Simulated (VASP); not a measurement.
Li2HN, 4 atoms in the cell. It takes space group R3m (No. 160, trigonal). Conventional cell: a = 3.498 Å, b = 3.498 Å, c = 8.792 Å, α = 90.00°, β = 90.00°, γ = 120.00°. Around Li (site symmetry 3m) lie 1 H at 1.70 Å. Li (site symmetry 3m) is surrounded by 4 N at 2.00 to 2.22 Å and 3 H at 2.02 Å. H (site symmetry 3m) has 1 N at 1.03 Å as nearest neighbours. N (site symmetry 3m) is surrounded by 1 H at 1.03 Å. The cell comes from a database or a generator and needn't be the stable form of this composition.

- Program: VASP 6.6.1
- Task: single point
- Functional: LDA
- Potentials or basis: VASP PAW LDA potentials, release 64 (Li_sv, H, N)
- Cutoff: 520 eV
- k mesh: 9 × 9 × 9
- Occupations: gaussian, width 0.05 eV
- Spin: no spin polarisation
- Dipole correction: no
- Further INCAR settings: ALGO = Normal; EDIFF = 1e-07; NBANDS = 14

Potentials or basis: VASP PAW LDA potentials, release 64 (Li_sv, H, N).

Run with:

```console
$ cat potpaw_LDA.64/Li_sv/POTCAR potpaw_LDA.64/H/POTCAR potpaw_LDA.64/N/POTCAR > POTCAR
$ mpirun -np 1 vasp_std > vasp.out
```

Hardware: 1 thread of Intel(R) Xeon(R) Platinum 8488C (Sapphire Rapids) (shared host).

**Question.** Estimate the wall time of this run.

**Answer.** Run time: 24 s on 1 thread of Intel(R) Xeon(R) Platinum 8488C (Sapphire Rapids), with other jobs on the host, peak memory 0.15 GiB. Counts: scf iterations 14, k points 85.
